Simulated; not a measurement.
Runs of the program on MgNi3C. It takes space group Pm-3m (No. 221, cubic). The conventional cell has a = 3.809 Å, b = 3.809 Å, c = 3.809 Å, α = 90.00°, β = 90.00°, γ = 90.00°. Ni (site symmetry 4/mmm) is surrounded by 2 C at 1.90 Å. Around Mg (site symmetry m-3m) lie 12 Ni at 2.69 Å. Around C (site symmetry m-3m) lie 6 Ni at 1.90 Å.

```tsv
task	level	spin	cell	smearing	gap on the mesh (eV)	pressure (GPa)	moment (μB)	relaxed volume (Å³/atom)
relaxation of cell and atoms	revPBE+D3(BJ)	collinear, ferromagnetic start	relaxed	fermi-dirac 0.05 eV	-	0.0	0.00	10.65
relaxation of cell and atoms	revPBE+D4	collinear, ferromagnetic start	relaxed	fermi-dirac 0.05 eV	-	0.0	0.00	10.86
electric field gradients	LDA	collinear, antiferromagnetic start	as given	gaussian 0.05 eV	none	-11.2	0.00	-
relaxation of cell and atoms	BLYP+D3(BJ)	collinear, ferromagnetic start	relaxed	fermi-dirac 0.05 eV	-	0.0	0.00	(b)
relaxation of cell and atoms	BLYP+D4	collinear, ferromagnetic start	relaxed	fermi-dirac 0.05 eV	-	0.0	0.00	11.01
single point	PBE	collinear, ferromagnetic start	as given	gaussian 0.015 eV	none	1.3	0.00	-
single point	PBEsol	collinear, ferromagnetic start	as given	gaussian 0.02 eV	none	-5.3	0.00	-
single point	RPBE	collinear, ferromagnetic start	as given	gaussian 0.02 eV	none	(c)	0.00	-
relaxation of cell and atoms	RPBE+D4	collinear, ferromagnetic start	relaxed	fermi-dirac 0.05 eV	none	0.0	0.00	(a)
```

Alike in all rows: potentials or basis built-in PAW; k mesh 7 × 7 × 7; cutoff (eV) 420.

Question: Fill in the values left out.

Answer: (a) 10.88; (b) 10.74; (c) 5.8.

Caveats: the starting moments weren't kept; the PAW data sets come from PBE, with cores solved anew for the run's functional, which leaves a small shift of forces and pressure (some runs); the plane-wave basis is chosen anew once the cell has moved, so the energies of steps on either side of that aren't comparable (some runs); pairwise dispersion overbinds metals, which lowers pressure and volume (some runs).

A gap of «none» marks a metal or a gap under the smearing width.

Cost: 9 timed runs behind this (inputs of 5 atoms) took 3.2 to 35 s of wall time each (median 11 s), on 2 threads of various Arm Neoverse and Intel Xeon processors. For example: PBE single point, 3.2 s; RPBE single point, 5.9 s; BLYP+D4 cell relaxation, 9.7 s; BLYP+D3(BJ) cell relaxation, 11 s; revPBE+D3(BJ) cell relaxation, 16 s; revPBE+D4 cell relaxation, 16 s. Launch command: `dft run input.yaml --threads 2 --pin off --max-ram 5632MiB --backend cpu --events-out ev --progress --plain --runs-dir out`. Each time covers all that its run computed. The hosts were shared with other jobs. The program was a development build.
